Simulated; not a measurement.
# MgTe (Fm-3m): further runs

One crystal, MgTe, is run at these levels: PBE; tasks: single point.

All numbers are computed with an electronic-structure code; they aren't measurements. Logs are shortened: lines on timing, memory, paths and dates and some standing lists are left out, and cuts for length are marked.

### Step 1. The crystal as given

Symmetry: Fm-3m, No. 225, cubic system. The conventional cell has a = 5.945 Å, b = 5.945 Å, c = 5.945 Å, α = 90.00°, β = 90.00°, γ = 90.00°. Te (site symmetry m-3m) has 6 Mg at 2.97 Å as nearest neighbours. Mg (site symmetry m-3m) has 6 Te at 2.97 Å as nearest neighbours.

The cell comes from a database or a generator and needn't be the stable form of this composition.

### Step 2. Single point, PBE, 24.69 Å³/atom (volume scaled by 0.94)

input.yaml reads:

```yaml
crystal:
  lattice:
    - [0.0, 2.9117170671, 2.9117170671]
    - [2.9117170671, 0.0, 2.9117170671]
    - [2.9117170671, 2.9117170671, 0.0]
  atoms:
    - { symbol: Te, position: [0.5, 0.5, 0.5] }
    - { symbol: Mg, position: [0.0, 0.0, 0.0] }
kpoints:
  mp_grid: { grid: [8, 8, 8] }
scf:
  occupations: { method: fermi_dirac, width: 0.05 }
hamiltonian:
  xc: pbe
  pseudopotentials: { kind: all_electron, lapw: { basis_error: 0.0005 } }
output:
  forces: true
  stress: true
  eigenvalues: true
```

Potentials or basis: all-electron LAPW, scalar-relativistic.

Command:

```
$ dft run input.yaml --threads 1 --pin off --max-ram 3072MiB --backend cpu --events-out ev --progress --plain --runs-dir out
```

What it wrote:

```text
Warning: RAYON_NUM_THREADS=1 ignored (pool sized by the plan → 1); use --threads N
LAPW: plane waves up to 7.152 Å⁻¹, error target 5.0e-4 eV per atom; small_component_spin mean_spin; Mg in spheres of 1.334 Å, 10 of its electrons in bands, Dirac shells []; Te in spheres of 1.578 Å, 24 of its electrons in bands, Dirac shells [] (how accurate: hamiltonian.pseudopotentials.lapw.basis_error, Limitations)
Engine: dft, aarch64-unknown-linux-gnu
Pseudopotentials: kind: all_electron
Pseudopotential: Te, LAPW, valence charge 24, lapw/all_electron/scalar/gaussian/Te, Koelling and Harmon's equation, gaussian nucleus
Pseudopotential: Mg, LAPW, valence charge 10, lapw/all_electron/scalar/gaussian/Mg, Koelling and Harmon's equation, gaussian nucleus
Functional definition: PBE
  parameter kappa = 0.804
  parameter beta = 0.06672455060314922
  exchange = pbe_x(kappa = kappa, mu = beta*pi^2/3)
  correlation = pbe_c(beta = beta)
Crystal: 2 atoms, lattice volume = 49.372 Å³
Basis set: ecut = 194.8974183026664 eV, 307 PW (Γ), exchange–correlation at level 2
Bands: 21, of which v1, the nominal top of the filled ones, is band 17 counted from 1 (16 counted from 0)
Symmetry: 48 space group operations
Space group: Fm-3m (ITA 225), of the structure as read, at distance tolerance 3.7e-5 Å
k-points: 29 of 512
Non-local potential: Te, projectors of the file, none
Non-local potential: Mg, projectors of the file, none
Initial density: superposition of atomic densities (chi_scale 0.1, normalization cell, long waves kept (reshape's long-wave potential 0.00 eV rms))
Initial wavefunctions: plane waves of lowest kinetic energy (no species holds an atomic orbital)
Functional: x = pbe(κ = 0.804, μ = 0.2195149727645171), c = pbe(β = 0.06672455060314922)
iter 1 solved again at ethr=1.42e-3 eV; its pass at ethr=1.00e-1 eV (dr2=4.83e-1 eV) is discarded
SCF iter   1: F=—  HF=-190337.509775 eV  |F-HF|=—  |Δ(HF+E_count)|=         —  Δρ=2.18e-2  dr2=4.83e-1  ethr=1.42e-3  ⟨swp⟩=2.1  Hψ=4223  notcnv=0
preconditioner: auto → none  [insulator: Δε(μ)=1.022 eV  Ē_g=10.101 eV  σ=0.050 eV  W_gap=1.00  n_scr=14 (ndim 8)  ℏωp=14.9 eV  f_vac=0.000  D(μ)=0.00/eV (n_scr^D=0)  ε∞_Penn≈3.2]
iter 2 solved again at ethr=8.93e-5 eV; its pass at ethr=1.42e-3 eV (dr2=3.04e-2 eV) is discarded
SCF iter   2: F=—  HF=-190337.341164 eV  |F-HF|=—  |Δ(HF+E_count)|=   1.69e-1  Δρ=6.29e-3  dr2=3.03e-2  ethr=8.93e-5  ⟨swp⟩=2.0  Hψ=3115  notcnv=0
SCF iter   3: F=—  HF=-190337.337212 eV  |F-HF|=—  |Δ(HF+E_count)|=         —  Δρ=2.16e-3  dr2=3.16e-3  ethr=8.92e-5  ⟨swp⟩=2.0  Hψ=1839  notcnv=0
the basis was enlarged: its passes take 268.9 KiB over the memory plan, 1 of 1 planned eigensolver slots
SCF iter   4: F=—  HF=-190337.337681 eV  |F-HF|=—  |Δ(HF+E_count)|=   4.69e-4  Δρ=4.91e-4  dr2=8.39e-5  ethr=9.29e-6  ⟨swp⟩=2.0  Hψ=1750  notcnv=0  defer=1
SCF iter   5: F=—  HF=-190337.337784 eV  |F-HF|=—  |Δ(HF+E_count)|=   1.03e-4  Δρ=8.86e-5  dr2=4.29e-6  ethr=2.47e-7  ⟨swp⟩=3.0  Hψ=1824  notcnv=0
SCF iter   6: F=—  HF=-190337.337788 eV  |F-HF|=—  |Δ(HF+E_count)|=   3.48e-6  Δρ=8.13e-6  dr2=4.05e-8  ethr=1.26e-8  ⟨swp⟩=2.9  Hψ=1783  notcnv=0
SCF iter   7: F=-190337.337788 eV  HF=-190337.337788 eV  |F-HF|=4.22e-9  |Δ(HF+E_count)|=   4.71e-8  Δρ=1.96e-6  dr2=1.87e-9  ethr=1.19e-10  ⟨swp⟩=3.0  Hψ=1822  notcnv=0
SCF 1 converged in 7 iterations: F = -190337.337788 eV  dr2 = 1.87e-9
SCF converged after 7 iterations
Free energy (F): -190337.337788 eV
Harris-Foulkes:  -190337.337788 eV  (|F-HF|=4.22e-9)
Internal energy: -190337.337681 eV  (E = F + TS)
E sigma→0 (E₀):  -190337.337734 eV
Entropy (-TS):   -0.000107 eV (-0.053 meV/atom)
Fermi energy:    10.057359 eV
--- Per-component energies (eV) ---
  E_band       = -1437.429930
  E_kinetic    = 200718.767934
  E_xc         = -5240.834181
  E_electrostatic = -385815.271434  (all electrons and nuclei)
  E_smearing   = -0.000107  (= −TS)
  E_closure    = 0.000000  (closes the sum)
  E_atoms      = -190331.125217  (free atoms, spherical and without spin; not in F)
  Σ components = -190337.337788   (vs F -190337.337788, Δ=0.00e0)
  Basis errors (estimates in eV, not in F): energy 2.0e-4 per atom: plane waves 1.7e-4 (9.2e-5 summed), levels above the bands 1.6e-55, relativity 5.5e-9, radial functions 2.3e-5, core shells 6.3e-11; eigenvalues (radial functions only) 1.2e-6; not estimated: angular momenta, meshes, grids; target (lapw.basis_error) 5.0e-4; muffin-tin radii Mg 1.334 Å, Te 1.578 Å
--- Forces (eV/Å), atoms counted from 1 ---
  atom   1  Te     0.00000000     0.00000000     0.00000000
  atom   2  Mg    -0.00000000     0.00000000    -0.00000000
  max |Σ_I F_I| component: 1.26e-30 eV/Å
--- Stress (GPa, compression-positive) ---
        4.193670       0.000000       0.000000
        0.000000       4.193670      -0.000000
        0.000000      -0.000000       4.193670
  P = ⅓ Tr σ = 4.1937 GPa (41.937 kbar)
--- Band table (eV; the first three rows and the last of 29) ---
  k-point 0: bands = ["-148.6370", "-98.6776", "-98.6776", "-98.6776", "-66.2526", "-33.0072", "-33.0072", "-33.0072", "-26.0344", "-26.0344", "-26.0209", "-26.0209", "-26.0209", "-2.0099", "9.7822", "9.7822", "9.7822", "12.3921", "15.7601", "15.7601", "15.7601"]
  k-point 1: bands = ["-148.6370", "-98.6776", "-98.6776", "-98.6776", "-66.2526", "-33.0074", "-33.0072", "-33.0072", "-26.0343", "-26.0343", "-26.0207", "-26.0206", "-26.0206", "-1.8666", "8.5255", "9.6776", "9.6776", "13.2274", "15.6496", "15.9644", "15.9644"]
  k-point 2: bands = ["-148.6370", "-98.6776", "-98.6776", "-98.6776", "-66.2526", "-33.0079", "-33.0074", "-33.0074", "-26.0341", "-26.0341", "-26.0204", "-26.0198", "-26.0198", "-1.4727", "6.6617", "9.4567", "9.4567", "13.3826", "15.2182", "15.2182", "16.6496"]
  k-point 28: bands = ["-148.6370", "-98.6776", "-98.6776", "-98.6776", "-66.2525", "-33.0081", "-33.0081", "-33.0079", "-26.0350", "-26.0331", "-26.0195", "-26.0195", "-26.0170", "-0.2807", "6.2671", "6.2671", "6.8399", "13.2341", "15.2168", "16.2360", "16.2360"]
```

Wall time 4.3 s (1 thread of Arm Neoverse V2, shared host); peak memory 0.28 GiB.

Results:

```yaml
Free_energy: -190337.3378 eV
Pressure: 4.2 GPa
Band_gap_on_the_k_mesh: 0.49 eV, indirect (least direct gap 2.47 eV)
```

Caveat: spin-orbit coupling is left out, which moves the levels of the heavy elements.

### Step 3. Single point, PBE, 25.21 Å³/atom (volume scaled by 0.96)

Edit input.yaml of step 2 so:

```diff
@@ -2,5 +2,5 @@
   lattice:
-    - [0.0, 2.9117170671, 2.9117170671]
-    - [2.9117170671, 0.0, 2.9117170671]
-    - [2.9117170671, 2.9117170671, 0.0]
+    - [0.0, 2.9322227925, 2.9322227925]
+    - [2.9322227925, 0.0, 2.9322227925]
+    - [2.9322227925, 2.9322227925, 0.0]
   atoms:
```

Potentials or basis: all-electron LAPW, scalar-relativistic.

Command:

```
$ dft run input.yaml --threads 1 --pin off --max-ram 3072MiB --backend cpu --events-out ev --progress --plain --runs-dir out
```

It took 4.3 s on 1 thread of Arm Neoverse V2, shared host; peak memory 0.28 GiB.

The run converged. Its results:

```
Free energy            : -190337.3610 eV
Pressure               : 2.9 GPa
Band gap on the k mesh : 0.48 eV, indirect (least direct gap 2.40 eV)
```

Caveat: spin-orbit coupling is left out, which moves the levels of the heavy elements.

### Step 4. Single point, PBE, 25.74 Å³/atom (volume scaled by 0.98)

Edit input.yaml of step 3 so:

```diff
@@ -2,5 +2,5 @@
   lattice:
-    - [0.0, 2.9322227925, 2.9322227925]
-    - [2.9322227925, 0.0, 2.9322227925]
-    - [2.9322227925, 2.9322227925, 0.0]
+    - [0.0, 2.9524456577, 2.9524456577]
+    - [2.9524456577, 0.0, 2.9524456577]
+    - [2.9524456577, 2.9524456577, 0.0]
   atoms:
```

Command:

```
$ dft run input.yaml --threads 1 --pin off --max-ram 3072MiB --backend cpu --events-out ev --progress --plain --runs-dir out
```

It took 4.3 s on 1 thread of Arm Neoverse V2, shared host; peak memory 0.28 GiB.

The run converged. Its results:

| Item | Value |
| --- | --- |
| Free energy | -190337.3763 eV |
| Pressure | 1.8 GPa |
| Band gap on the k mesh | 0.46 eV, indirect (least direct gap 2.33 eV) |

Caveat: spin-orbit coupling is left out, which moves the levels of the heavy elements.

### Step 5. Single point, PBE, 26.26 Å³/atom

Edit input.yaml of step 4 so:

```diff
@@ -2,5 +2,5 @@
   lattice:
-    - [0.0, 2.9524456577, 2.9524456577]
-    - [2.9524456577, 0.0, 2.9524456577]
-    - [2.9524456577, 2.9524456577, 0.0]
+    - [0.0, 2.97239522, 2.97239522]
+    - [2.97239522, 0.0, 2.97239522]
+    - [2.97239522, 2.97239522, 0.0]
   atoms:
```

Command:

```
$ dft run input.yaml --threads 1 --pin off --max-ram 3072MiB --backend cpu --events-out ev --progress --plain --runs-dir out
```

It took 4.3 s on 1 thread of Arm Neoverse V2, shared host; peak memory 0.28 GiB.

It converged, with:

```yaml
Free_energy: -190337.3844 eV
Pressure: 0.7 GPa
Band_gap_on_the_k_mesh: 0.45 eV, indirect (least direct gap 2.20 eV)
```

Caveat: spin-orbit coupling is left out, which moves the levels of the heavy elements.

### Step 6. Single point, PBE, 26.79 Å³/atom (volume scaled by 1.02)

Edit input.yaml of step 5 so:

```diff
@@ -2,5 +2,5 @@
   lattice:
-    - [0.0, 2.97239522, 2.97239522]
-    - [2.97239522, 0.0, 2.97239522]
-    - [2.97239522, 2.97239522, 0.0]
+    - [0.0, 2.9920805302, 2.9920805302]
+    - [2.9920805302, 0.0, 2.9920805302]
+    - [2.9920805302, 2.9920805302, 0.0]
   atoms:
```

Potentials or basis: all-electron LAPW, scalar-relativistic.

Command:

```
$ dft run input.yaml --threads 1 --pin off --max-ram 3072MiB --backend cpu --events-out ev --progress --plain --runs-dir out
```

It took 4.3 s on 1 thread of Arm Neoverse V2, shared host; peak memory 0.28 GiB.

It converged, with:

```yaml
Free_energy: -190337.3861 eV
Pressure: -0.2 GPa
Band_gap_on_the_k_mesh: 0.44 eV, indirect (least direct gap 2.07 eV)
```

Caveat: spin-orbit coupling is left out, which moves the levels of the heavy elements.

### Step 7. Single point, PBE, 27.31 Å³/atom (volume scaled by 1.04)

Edit input.yaml of step 6 so:

```diff
@@ -2,5 +2,5 @@
   lattice:
-    - [0.0, 2.9920805302, 2.9920805302]
-    - [2.9920805302, 0.0, 2.9920805302]
-    - [2.9920805302, 2.9920805302, 0.0]
+    - [0.0, 3.011510169, 3.011510169]
+    - [3.011510169, 0.0, 3.011510169]
+    - [3.011510169, 3.011510169, 0.0]
   atoms:
```

Command:

```
$ dft run input.yaml --threads 1 --pin off --max-ram 3072MiB --backend cpu --events-out ev --progress --plain --runs-dir out
```

Run time: 4 s. Hardware: 1 thread of Arm Neoverse V2, shared host; peak memory 0.27 GiB.

The run converged. Its results:

```yaml
Free_energy: -190337.3819 eV
Pressure: -1.0 GPa
Band_gap_on_the_k_mesh: 0.43 eV, indirect (least direct gap 1.95 eV)
```

Caveat: spin-orbit coupling is left out, which moves the levels of the heavy elements.

### Step 8. Single point, PBE, 27.84 Å³/atom (volume scaled by 1.06)

Edit input.yaml of step 7 so:

```diff
@@ -2,5 +2,5 @@
   lattice:
-    - [0.0, 3.011510169, 3.011510169]
-    - [3.011510169, 0.0, 3.011510169]
-    - [3.011510169, 3.011510169, 0.0]
+    - [0.0, 3.0306922796, 3.0306922796]
+    - [3.0306922796, 0.0, 3.0306922796]
+    - [3.0306922796, 3.0306922796, 0.0]
   atoms:
```

Command:

```
$ dft run input.yaml --threads 1 --pin off --max-ram 3072MiB --backend cpu --events-out ev --progress --plain --runs-dir out
```

Run time: 4 s. Hardware: 1 thread of Arm Neoverse V2, shared host; peak memory 0.27 GiB.

Results (log left out):

* Free energy: -190337.3725 eV
* Pressure: -1.8 GPa
* Band gap on the k mesh: 0.42 eV, indirect (least direct gap 1.84 eV)

Caveat: spin-orbit coupling is left out, which moves the levels of the heavy elements.
